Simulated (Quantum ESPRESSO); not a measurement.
# MoSe2 (P6_3/mmc) in Quantum ESPRESSO: reference runs

How does MoSe2 come out in PBE? The cell is run as given and disturbed.

All numbers are computed with Quantum ESPRESSO 7.5; they aren't measurements. Logs are shortened: lines on timing, memory, paths and dates and some standing lists are left out, and cuts for length are marked.

## 1. The structure

It takes space group P6_3/mmc (No. 194, hexagonal). Conventional cell: a = 3.288 Å, b = 3.288 Å, c = 12.900 Å, α = 90.00°, β = 90.00°, γ = 120.00°. Mo (site symmetry -6m2) is surrounded by 6 Se at 2.49 Å. Se (site symmetry 3m) is surrounded by 3 Mo at 2.49 Å.

## 2. Single point, PBE

Input file pw.in:

```
&CONTROL
  calculation = 'scf'
  prefix = 'pwscf'
  outdir = './tmp'
  pseudo_dir = './pseudo'
  tprnfor = .true.
  tstress = .true.
  disk_io = 'nowf'
/
&SYSTEM
  ibrav = 0
  nat = 6
  ntyp = 2
  ecutwfc = 60
  ecutrho = 440
  nbnd = 36
  occupations = 'smearing'
  smearing = 'fd'
  degauss = 0.00367493
/
&ELECTRONS
  conv_thr = 1.2d-09
  electron_maxstep = 120
  mixing_beta = 0.5
/
ATOMIC_SPECIES
Mo    95.9500 Mo_ONCV_PBE-1.0.oncvpsp.upf
Se    78.9710 Se_pbe_v1.uspp.F.UPF
CELL_PARAMETERS angstrom
   3.2880000000    0.0000000000    0.0000000000
  -1.6440000000    2.8474915276    0.0000000000
   0.0000000000    0.0000000000   12.9000000000
ATOMIC_POSITIONS crystal
Mo     0.6666666667    0.3333333333    0.7500000000
Mo     0.3333333333    0.6666666667    0.2500000000
Se     0.6666666667    0.3333333333    0.3750000000
Se     0.3333333333    0.6666666667    0.8750000000
Se     0.6666666667    0.3333333333    0.1250000000
Se     0.3333333333    0.6666666667    0.6250000000
K_POINTS automatic
9 9 2 0 0 0
```

Potentials or basis: SSSP 1.3 efficiency PBE.

Run with:

```sh
$ OMP_NUM_THREADS=1 pw.x -in pw.in > pw.out
```

pw.out:

```text
This program is part of the open-source Quantum ESPRESSO suite
     for quantum simulation of materials; please cite
[... 9 lines left out ...]
     --------------------
     sticks:   dense  smooth     PW     G-vecs:    dense   smooth      PW
     Sum        1159     649    199               126925    51325    8303

     Using Slab Decomposition

     bravais-lattice index     =            0
     lattice parameter (alat)  =       6.2134  a.u.
     unit-cell volume          =     815.0431 (a.u.)^3
     number of atoms/cell      =            6
     number of atomic types    =            2
     number of electrons       =        52.00
     number of Kohn-Sham states=           36
     kinetic-energy cutoff     =      60.0000  Ry
     charge density cutoff     =     440.0000  Ry
     scf convergence threshold =      1.2E-09
     mixing beta               =       0.5000
     number of iterations used =            8  plain     mixing
     Exchange-correlation= SLA  PW   PBE  PBE
                           (   1   4   3   4   0   0   0)

     celldm(1)=   6.213419  celldm(2)=   0.000000  celldm(3)=   0.000000
     celldm(4)=   0.000000  celldm(5)=   0.000000  celldm(6)=   0.000000

     crystal axes: (cart. coord. in units of alat)
               a(1) = (   1.000000   0.000000   0.000000 )
               a(2) = (  -0.500000   0.866025   0.000000 )
               a(3) = (   0.000000   0.000000   3.923358 )

     reciprocal axes: (cart. coord. in units 2 pi/alat)
               b(1) = (  1.000000  0.577350 -0.000000 )
               b(2) = (  0.000000  1.154701  0.000000 )
               b(3) = (  0.000000 -0.000000  0.254884 )

     PseudoPot. # 1 for Mo read from file:
     Mo_ONCV_PBE-1.0.oncvpsp.upf
     Pseudo is Norm-conserving, Zval = 14.0
     Generated using ONCVPSP code by D. R. Hamann
     Using radial grid of 1526 points,  6 beta functions with:
                l(1) =   0
                l(2) =   0
                l(3) =   1
                l(4) =   1
                l(5) =   2
                l(6) =   2

     PseudoPot. # 2 for Se read from file:
     Se_pbe_v1.uspp.F.UPF
     Pseudo is Ultrasoft + core correction, Zval =  6.0
     Generated by new atomic code, or converted to UPF format
     Using radial grid of  877 points,  6 beta functions with:
                l(1) =   0
                l(2) =   0
                l(3) =   1
                l(4) =   1
                l(5) =   2
                l(6) =   2
     Q(r) pseudized with  8 coefficients,  rinner =    1.300   1.300   1.300
                                                       1.300   1.300

     atomic species   valence    mass     pseudopotential
     Mo               14.00    95.95000     Mo( 1.00)
     Se                6.00    78.97100     Se( 1.00)

     24 Sym. Ops., with inversion, found (12 have fractional translation)

   Cartesian axes

     site n.     atom                  positions (alat units)
         1        Mo     tau(   1) = (   0.5000000   0.2886751   2.9425182  )
         2        Mo     tau(   2) = (  -0.0000000   0.5773503   0.9808394  )
         3        Se     tau(   3) = (   0.5000000   0.2886751   1.4712591  )
         4        Se     tau(   4) = (  -0.0000000   0.5773503   3.4329380  )
         5        Se     tau(   5) = (   0.5000000   0.2886751   0.4904197  )
         6        Se     tau(   6) = (  -0.0000000   0.5773503   2.4520985  )

     number of k points=    24  Fermi-Dirac smearing, width (Ry)=  0.0037
                       cart. coord. in units 2pi/alat
        k(    1) = (   0.0000000   0.0000000   0.0000000), wk =   0.0123457
        k(    2) = (   0.0000000   0.0000000  -0.1274419), wk =   0.0123457
        k(    3) = (   0.0000000   0.1283001   0.0000000), wk =   0.0740741
        k(    4) = (   0.0000000   0.1283001  -0.1274419), wk =   0.0740741
        k(    5) = (   0.0000000   0.2566001   0.0000000), wk =   0.0740741
        k(    6) = (   0.0000000   0.2566001  -0.1274419), wk =   0.0740741
[... 16 lines left out ...]
        k(   23) = (   0.3333333   0.5773503   0.0000000), wk =   0.0246914
        k(   24) = (   0.3333333   0.5773503  -0.1274419), wk =   0.0246914

     Dense  grid:   126925 G-vectors     FFT dimensions: (  45,  45, 180)

     Smooth grid:    51325 G-vectors     FFT dimensions: (  32,  32, 128)

     Initial potential from superposition of free atoms

     starting charge      51.9977, renormalised to      52.0000
     Starting wfcs are   36 randomized atomic wfcs

     Self-consistent Calculation

     iteration #  1     ecut=    60.00 Ry     beta= 0.50
     Davidson diagonalization with overlap
     ethr =  1.00E-02,  avg # of iterations =  3.4

     Threshold (ethr) on eigenvalues was too large:
     Diagonalizing with lowered threshold

     Davidson diagonalization with overlap
     ethr =  7.58E-04,  avg # of iterations =  1.0

     total energy              =    -448.80068525 Ry
     estimated scf accuracy    <       0.41248470 Ry

     iteration #  2     ecut=    60.00 Ry     beta= 0.50
     Davidson diagonalization with overlap
     ethr =  7.93E-04,  avg # of iterations =  2.7

     total energy              =    -448.78792199 Ry
     estimated scf accuracy    <       1.49463263 Ry

     iteration #  3     ecut=    60.00 Ry     beta= 0.50
     Davidson diagonalization with overlap
     ethr =  7.93E-04,  avg # of iterations =  2.2

     total energy              =    -448.98385881 Ry
     estimated scf accuracy    <       0.01022300 Ry

     iteration #  4     ecut=    60.00 Ry     beta= 0.50
     Davidson diagonalization with overlap
     ethr =  1.97E-05,  avg # of iterations =  3.4

     total energy              =    -448.98467356 Ry
     estimated scf accuracy    <       0.00085440 Ry

     iteration #  5     ecut=    60.00 Ry     beta= 0.50
     Davidson diagonalization with overlap
     ethr =  1.64E-06,  avg # of iterations =  4.4

     total energy              =    -448.98482872 Ry
     estimated scf accuracy    <       0.00003273 Ry

     iteration #  6     ecut=    60.00 Ry     beta= 0.50
     Davidson diagonalization with overlap
     ethr =  6.29E-08,  avg # of iterations =  6.0

     total energy              =    -448.98487522 Ry
     estimated scf accuracy    <       0.00000251 Ry

     iteration #  7     ecut=    60.00 Ry     beta= 0.50
     Davidson diagonalization with overlap
     ethr =  4.82E-09,  avg # of iterations =  3.5

     total energy              =    -448.98487601 Ry
     estimated scf accuracy    <       0.00000144 Ry

     iteration #  8     ecut=    60.00 Ry     beta= 0.50
     Davidson diagonalization with overlap
     ethr =  2.76E-09,  avg # of iterations =  2.0

     total energy              =    -448.98487627 Ry
     estimated scf accuracy    <       0.00000003 Ry

     iteration #  9     ecut=    60.00 Ry     beta= 0.50
     Davidson diagonalization with overlap
     ethr =  6.38E-11,  avg # of iterations =  5.7

     End of self-consistent calculation

          k = 0.0000 0.0000 0.0000 (  6427 PWs)   bands (ev):

   -50.5540 -50.5540 -24.7340 -24.7340 -24.5651 -24.5651 -24.5651 -24.5651
    -4.3516  -4.1199  -3.2397  -2.8691   4.0701   5.0847   7.4290   7.7906
     7.7906   7.8031   7.8031   8.8625   8.8625   8.9011   8.9011   9.6529
     9.8645  10.7384  13.1518  13.1518  13.2030  13.2030  13.4342  13.4342
    13.6091  13.6091  15.9333  16.3333

          k = 0.0000 0.0000-0.1274 (  6480 PWs)   bands (ev):

   -50.5540 -50.5540 -24.7340 -24.7340 -24.5651 -24.5651 -24.5651 -24.5651
    -4.2520  -4.2520  -3.0399  -3.0399   4.4934   4.4934   7.7968   7.7968
     7.7968   7.7968   8.3754   8.3754   8.8818   8.8818   8.8818   8.8818
    10.5430  10.5430  13.1693  13.1693  13.1693  13.1693  13.5294  13.5294
    13.5294  13.5294  16.1652  16.1652

          k = 0.0000 0.1283 0.0000 (  6415 PWs)   bands (ev):

   -50.5510 -50.5510 -24.7269 -24.7269 -24.5983 -24.5983 -24.5726 -24.5726
    -4.1778  -3.9492  -3.1453  -2.7922   4.2738   5.2816   7.1433   7.3721
     7.4018   7.9625   7.9842   8.2492   8.5862   8.6333   8.9807   9.6626
    10.0456  10.4270  12.7862  12.8450  12.8889  13.1121  13.1488  13.3614
    13.3896  13.5046  16.8270  17.1671

          k = 0.0000 0.1283-0.1274 (  6428 PWs)   bands (ev):

   -50.5510 -50.5510 -24.7269 -24.7269 -24.5983 -24.5983 -24.5726 -24.5726
    -4.0802  -4.0802  -2.9535  -2.9535   4.6850   4.6850   7.3841   7.3841
     7.8592   7.8592   7.9730   7.9730   8.6101   8.6101   9.1301   9.1301
    10.3417  10.3417  12.7971  12.7971  13.0398  13.0398  13.2249  13.2249
    13.4771  13.4771  17.0240  17.0240

          k = 0.0000 0.2566 0.0000 (  6389 PWs)   bands (ev):

   -50.5435 -50.5435 -24.7088 -24.7088 -24.6815 -24.6815 -24.5916 -24.5916
    -3.6992  -3.4843  -2.8855  -2.5845   4.7492   5.6469   6.4879   6.5402
     6.6450   7.2154   8.0185   8.0796   8.4173   8.4671   8.7586   9.4834
     9.5814   9.6371  12.0055  12.6043  12.6088  12.8046  12.8298  13.2566
    13.8390  14.0763  17.7193  18.2923

          k = 0.0000 0.2566-0.1274 (  6422 PWs)   bands (ev):

   -50.5435 -50.5435 -24.7088 -24.7088 -24.6815 -24.6815 -24.5916 -24.5916
    -3.6092  -3.6092  -2.7182  -2.7182   5.0983   5.0983   6.5156   6.5156
     7.0603   7.0603   8.0470   8.0470   8.4443   8.4443   9.0176   9.0176
     9.6496   9.6496  12.2980  12.2980  12.7063  12.7063  13.0682  13.0682
    13.9685  13.9685  17.9937  17.9937
[... 115 lines left out ...]
   -50.5269 -50.5269 -24.8021 -24.8021 -24.6934 -24.6934 -24.6688 -24.6688
    -2.3235  -2.2472  -2.1225  -2.0434   4.8964   5.0749   5.0879   5.1943
     6.2257   6.6183   6.7986   7.0608   7.2409   7.3826   8.2650   8.6268
     9.8093   9.9678  11.8849  12.0499  12.7313  12.8316  13.1401  13.6034
    14.2741  15.0503  16.4414  16.9412

          k = 0.2222 0.5132-0.1274 (  6388 PWs)   bands (ev):

   -50.5269 -50.5269 -24.8021 -24.8021 -24.6934 -24.6934 -24.6688 -24.6688
    -2.2925  -2.2925  -2.0758  -2.0758   4.9796   4.9796   5.1488   5.1488
     6.3122   6.3122   7.0258   7.0258   7.3721   7.3721   8.3808   8.3808
     9.8889   9.8889  11.9763  11.9763  12.8554  12.8554  13.2677  13.2677
    14.5981  14.5981  16.9137  16.9137

          k = 0.3333 0.5774 0.0000 (  6366 PWs)   bands (ev):

   -50.5254 -50.5254 -24.7772 -24.7772 -24.7385 -24.7385 -24.6653 -24.6653
    -2.1509  -2.1509  -2.0072  -2.0072   4.8401   5.0064   5.4826   5.4826
     5.9358   6.1871   6.7014   6.7014   7.0792   7.0792   8.2721   8.2721
    10.0701  10.2433  11.6259  11.6259  12.4941  13.4060  13.4060  13.4999
    14.8064  14.8064  16.0775  17.4068

          k = 0.3333 0.5774-0.1274 (  6378 PWs)   bands (ev):

   -50.5254 -50.5254 -24.7772 -24.7772 -24.7385 -24.7385 -24.6653 -24.6653
    -2.1509  -2.1509  -2.0073  -2.0073   4.9148   4.9148   5.5118   5.5118
     6.0695   6.0695   6.4826   6.4826   7.3991   7.3991   8.1302   8.1302
    10.1466  10.1466  11.6277  11.6277  12.9423  12.9423  13.4511  13.4511
    14.7177  14.7177  16.9160  16.9160

     the Fermi energy is    11.1210 ev

!    total energy              =    -448.98487632 Ry
     estimated scf accuracy    <          8.1E-10 Ry
     smearing contrib. (-TS)   =      -0.00000047 Ry
     internal energy E=F+TS    =    -448.98487585 Ry

     The total energy is F=E-TS. E is the sum of the following terms:
     one-electron contribution =    -186.47706383 Ry
     hartree contribution      =     114.90366044 Ry
     xc contribution           =    -150.48113751 Ry
     ewald contribution        =    -226.93033495 Ry

     convergence has been achieved in   9 iterations

     Forces acting on atoms (cartesian axes, Ry/au):

     atom    1 type  1   force =     0.00000000   -0.00000000   -0.00000000
     atom    2 type  1   force =    -0.00000000    0.00000000    0.00000000
     atom    3 type  2   force =    -0.00000000   -0.00000000    0.04294677
     atom    4 type  2   force =    -0.00000000   -0.00000000    0.04294677
     atom    5 type  2   force =     0.00000000    0.00000000   -0.04294677
     atom    6 type  2   force =     0.00000000   -0.00000000   -0.04294677

     Total force =     0.085894     Total SCF correction =     0.000055

     Computing stress (Cartesian axis) and pressure

          total   stress  (Ry/bohr**3)                   (kbar)     P=       79.41
   0.00041566   0.00000000   0.00000000           61.15        0.00        0.00
   0.00000000   0.00041566   0.00000000            0.00       61.15        0.00
   0.00000000   0.00000000   0.00078819            0.00        0.00      115.95

=------------------------------------------------------------------------------=
   JOB DONE.
=------------------------------------------------------------------------------=
```

It took 2 min on 1 thread of Arm Neoverse V1, shared host; peak memory 0.57 GiB.

What came out:

```yaml
Free_energy: -6108.7504 eV
Pressure: 7.9 GPa
Largest_force: 1.104 eV/Å
Band_gap_on_the_k_mesh: 0.89 eV, indirect (least direct gap 1.38 eV)
```

Forces in eV/Å, atoms in the order of the input:
```
Mo   0.000  0.000  0.000
Mo   0.000  0.000  0.000
Se   0.000  0.000  1.104
Se   0.000  0.000  1.104
Se   0.000  0.000 -1.104
Se   0.000  0.000 -1.104
```

Stress tensor (GPa, compression positive):
```
 6.11  0.00  0.00
 0.00  6.11  0.00
 0.00  0.00 11.59
```

Caveat: an odd mesh through Γ misses points on the zone boundary, where band edges often lie; the cell's inner coordinates are idealised or old, which leaves forces on the atoms; this functional lacks dispersion, which binds the layers, so the pressure and a relaxed spacing across them are unreliable.

## 3. Single point, PBE (atoms moved at random, drawn with an rms of 0.05 Å)

Changes to pw.in since step 2:

```diff
@@ -33,8 +33,8 @@
 ATOMIC_POSITIONS crystal
-Mo     0.6666666667    0.3333333333    0.7500000000
-Mo     0.3333333333    0.6666666667    0.2500000000
-Se     0.6666666667    0.3333333333    0.3750000000
-Se     0.3333333333    0.6666666667    0.8750000000
-Se     0.6666666667    0.3333333333    0.1250000000
-Se     0.3333333333    0.6666666667    0.6250000000
+Mo     0.6636910000    0.3284610000    0.7514360000
+Mo     0.3434680000    0.6765830000    0.2531170000
+Se     0.6570150000    0.3315330000    0.3750780000
+Se     0.3403160000    0.6608720000    0.8752650000
+Se     0.6558090000    0.3224240000    0.1262770000
+Se     0.3425750000    0.6621820000    0.6247360000
 K_POINTS automatic
```

Potentials or basis: SSSP 1.3 efficiency PBE.

Run with:

```sh
$ OMP_NUM_THREADS=1 pw.x -in pw.in > pw.out
```

pw.out:

```text
This program is part of the open-source Quantum ESPRESSO suite
     for quantum simulation of materials; please cite
[... 6 lines left out ...]
     --------------------
     sticks:   dense  smooth     PW     G-vecs:    dense   smooth      PW
     Sum        1159     649    199               126925    51325    8303

     Using Slab Decomposition

     bravais-lattice index     =            0
     lattice parameter (alat)  =       6.2134  a.u.
     unit-cell volume          =     815.0431 (a.u.)^3
     number of atoms/cell      =            6
     number of atomic types    =            2
     number of electrons       =        52.00
     number of Kohn-Sham states=           36
     kinetic-energy cutoff     =      60.0000  Ry
[... 905 lines left out ...]
    -2.3355  -2.2739  -2.0821  -2.0726   4.9337   4.9762   5.1152   5.1756
     6.3190   6.3541   7.0090   7.0433   7.3514   7.3934   8.3389   8.3668
     9.8741   9.8990  11.9675  11.9786  12.8667  12.8757  13.2584  13.2995
    14.5467  14.6294  16.9271  16.9727

     the Fermi energy is    11.1210 ev

!    total energy              =    -448.97866416 Ry
     estimated scf accuracy    <          8.3E-11 Ry
     smearing contrib. (-TS)   =      -0.00000057 Ry
     internal energy E=F+TS    =    -448.97866360 Ry

     The total energy is F=E-TS. E is the sum of the following terms:
     one-electron contribution =    -186.98085623 Ry
     hartree contribution      =     115.15585121 Ry
     xc contribution           =    -150.49135039 Ry
     ewald contribution        =    -226.66230819 Ry

     convergence has been achieved in  13 iterations

     Forces acting on atoms (cartesian axes, Ry/au):

     atom    1 type  1   force =     0.02821980   -0.00091048   -0.02126579
     atom    2 type  1   force =    -0.03109664   -0.03606765   -0.03734520
     atom    3 type  2   force =     0.01885640    0.01396472    0.06971212
     atom    4 type  2   force =    -0.01389866    0.00115235    0.05210247
     atom    5 type  2   force =     0.01249792    0.02193309   -0.03274014
     atom    6 type  2   force =    -0.01457882   -0.00007204   -0.03046346

     Total force =     0.126812     Total SCF correction =     0.000031

     Computing stress (Cartesian axis) and pressure

          total   stress  (Ry/bohr**3)                   (kbar)     P=       83.45
   0.00039813  -0.00006684   0.00002413           58.57       -9.83        3.55
  -0.00006684   0.00047312  -0.00002657           -9.83       69.60       -3.91
   0.00002413  -0.00002657   0.00083058            3.55       -3.91      122.18

=------------------------------------------------------------------------------=
   JOB DONE.
=------------------------------------------------------------------------------=
```

Wall time 8.8 min (1 thread of Arm Neoverse V1, shared host); peak memory 0.76 GiB.

What came out:

| Property | Result |
| --- | --- |
| Free energy | -6108.6659 eV |
| Pressure | 8.3 GPa |
| Largest force | 1.891 eV/Å |
| Band gap on the k mesh | 0.85 eV, indirect (least direct gap 1.35 eV) |

Forces in eV/Å, atoms in the order of the input:
```
Mo   0.726 -0.023 -0.547
Mo  -0.800 -0.927 -0.960
Se   0.485  0.359  1.792
Se  -0.357  0.030  1.340
Se   0.321  0.564 -0.842
Se  -0.375 -0.002 -0.783
```

Stress tensor (GPa, compression positive):
```
 5.86 -0.98  0.35
-0.98  6.96 -0.39
 0.35 -0.39 12.22
```

Caveat: an odd mesh through Γ misses points on the zone boundary, where band edges often lie; the cell's inner coordinates are idealised or old, which leaves forces on the atoms.
